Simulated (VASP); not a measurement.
# Mn2Au under changes of volume

One of the cells (15.447 Å³/atom); the others are scaled copies at fixed shape and fractional positions:

```xyz
3
Lattice="-1.6528 1.6528 4.2408 1.6528 -1.6528 4.2408 1.6528 1.6528 -4.2408" Properties=species:S:1:pos:R:3 pbc="T T T"
Au    0.0000    0.0000    0.0000
Mn    0.0000    0.0000    5.6573
Mn    0.0000    0.0000    2.8244
```

- Program: VASP 6.6.1
- Functional: PBE
- Potentials or basis: VASP PAW PBE potentials, release 64 (Au, Mn_pv)
- Cutoff: 520 eV
- k mesh: 11 × 11 × 11
- Occupations: fermi-dirac, width 0.05 eV
- Spin: collinear spin, ferromagnetic start
- Starting moments: [0.0, 4.0, 4.0] μB

```csv
volume (Å³/atom),energy over the lowest point (meV/atom),pressure (GPa),moment (μB per cell),largest force (eV/Å)
14.817,16.68,7.1,7.20,0.233
15.132,5.46,4.2,7.27,0.199
15.447,0.00,1.6,7.34,0.171
16.078,1.33,-2.0,7.56,0.115
16.393,?,?,?,?
```

What does the run at 16.393 Å³/atom give?

Energy over the lowest point 6.79 meV/atom; pressure -3.6 GPa; moment 7.65 μB per cell; largest force 0.090 eV/Å.

Worked out: A Birch-Murnaghan fit of order 2 (a polynomial in V^(-2/3)) to the other rows has its minimum at 15.70 Å³/atom with B0 = V·E''(V) = 107 GPa at fixed shape and positions, which overstates the stiffness. It gives 7.93 meV/atom at 16.393 Å³/atom, against the run's 6.79, and -dE/dV = -4.2 GPa, against -3.6. A parabola through the other rows of the moment, of slope 0.456 μB per Å³/atom there, extrapolates to 7.69 μB, against the run's 7.65.

Energies are extrapolated to zero smearing.

Time and hardware: 5 timed runs behind this (PBE equation of state; inputs of 3 atoms) took 6.9 to 9.2 min of wall time each (median 8.4 min), on one MPI rank of Intel Xeon Platinum 8488C (Sapphire Rapids). Launch command: `mpirun -np 1 vasp_std > vasp.out`. The hosts were shared with other jobs.
